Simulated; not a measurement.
## Field gradients at the nuclei of BaClF

```xyz
6
Lattice="4.4183 0.0000 0.0000 0.0000 4.4183 0.0000 0.0000 0.0000 7.2810" Properties=species:S:1:pos:R:3 pbc="T T T"
Ba    0.0000    2.2092    5.7883
Ba    2.2092    0.0000    1.4926
Cl    2.2092    0.0000    4.7227
Cl    0.0000    2.2092    2.5583
F     0.0000    0.0000    0.0000
F     2.2092    2.2092    0.0000
```

Atom numbers follow the list: Ba1, Ba2, Cl3, Cl4, F5, F6.

Conventional cell: a = 4.418 Å, b = 4.418 Å, c = 7.281 Å, α = 90.00°, β = 90.00°, γ = 90.00°. Ba (atom 1) has 4 F at 2.67 Å as nearest neighbours. Cl (atom 3) has 5 Ba at 3.23 to 3.30 Å and 4 F at 3.38 Å as nearest neighbours. F (atom 5) has 4 Ba at 2.67 Å as nearest neighbours.

The cell is the one relaxed in the Materials Project (mp-23432), not relaxed further here; entries there can be hypothetical.

Methods: DFT, r2SCAN, all-electron PAW with datasets made for the crystal, scalar-relativistic; DFT, r2SCAN, PAW with the program's default frozen-core files, scalar-relativistic.

For the crystal-made all-electron datasets (AE datasets): a Γ-centred 6×6×4 k mesh, Fermi–Dirac smearing of 0.02 eV, cutoff 280 eV (chosen by the program for this cell), no spin polarisation. PAW takes a cutoff of 500 eV at this cell (files made with PBE, cores remade for this functional). The runs share mesh, smearing and spin set-up.

Spin–orbit coupling is left out, which moves gradients at and beside heavy atoms by some per cent and at worst by a factor of two.

Vzz is the principal value of largest size of the traceless field-gradient tensor, in 10²¹ V/m², and η = (Vxx − Vyy)/Vzz with |Vzz| ≥ |Vyy| ≥ |Vxx|.

```json
{"site": "Ba1", "site symmetry": "4mm", "Vzz (η), AE datasets": "0.38 (η = 0.00)", "Vzz (η), PAW": "0.38 (η = 0.00)"}
{"site": "Cl3", "site symmetry": "4mm", "Vzz (η), AE datasets": "-1.28 (η = 0.00)", "Vzz (η), PAW": "-1.28 (η = 0.00)"}
{"site": "F5", "site symmetry": "-4m2", "Vzz (η), AE datasets": "0.17 (η = 0.00)", "Vzz (η), PAW": "0.16 (η = 0.00)"}
```

The Cartesian tensor at Cl3 from AE datasets, in 10²¹ V/m²:

```
 0.64  0.00  0.00
 0.00  0.64  0.00
 0.00  0.00 -1.28
```

Cost: of two timed runs behind this (inputs of 6 atoms), the shorter needed 95 s of wall time and the longer 2.2 min, on 2 threads of Intel Xeon at 2.5 GHz (Skylake/Cascade Lake). Launch command: `dft run input.yaml --threads 2 --pin off --max-ram 6144MiB --backend cpu --events-out ev --progress --plain --runs-dir out`. The hosts were shared, and the program was a development build.
